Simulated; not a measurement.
## AlPt: the effect of functional

AlPt:

```
Pt Al
1.0
     3.02844    0.00000    0.00000
     0.00000    3.02844    0.00000
     0.00000    0.00000    3.02844
Pt Al
1 1
Direct
  0.50000 0.50000 0.50000
  0.00000 0.00000 0.00000
```

Measurements of this composition are mostly on another form, of space group No. 198.

The cell isn't the ideal one: volume scaled by 0.94.

Alike in all runs:

- Program: an electronic-structure code
- Task: single point
- Potentials or basis: all-electron LAPW, scalar-relativistic
- Basis error allowed: 0.001 eV/atom
- k mesh: 9 × 9 × 9
- Occupations: fermi-dirac, width 0.05 eV
- Spin: no spin polarisation

Task: One run gave: pressure 6.8 GPa. Which functional did it use?
A. LDA
B. r2SCAN
C. PBEsol

Result: C.

| functional | cutoff | pressure (GPa) |
| --- | --- | --- |
| LDA | 242 eV (chosen from the basis error) | 2.2 |
| PBEsol | 241 eV (chosen from the basis error) | 6.8 |
| r2SCAN | 241 eV (chosen from the basis error) | 8.4 |

Wall time of the runs with 2 atoms in the input: LDA single point, 8.8 s; r2SCAN single point, 11 s; PBEsol single point, 11 s. They ran on one thread of AMD EPYC 7R43 (Zen 3). This isn't a like-for-like benchmark. The hosts were shared, so the times are rough. The program was a development build.
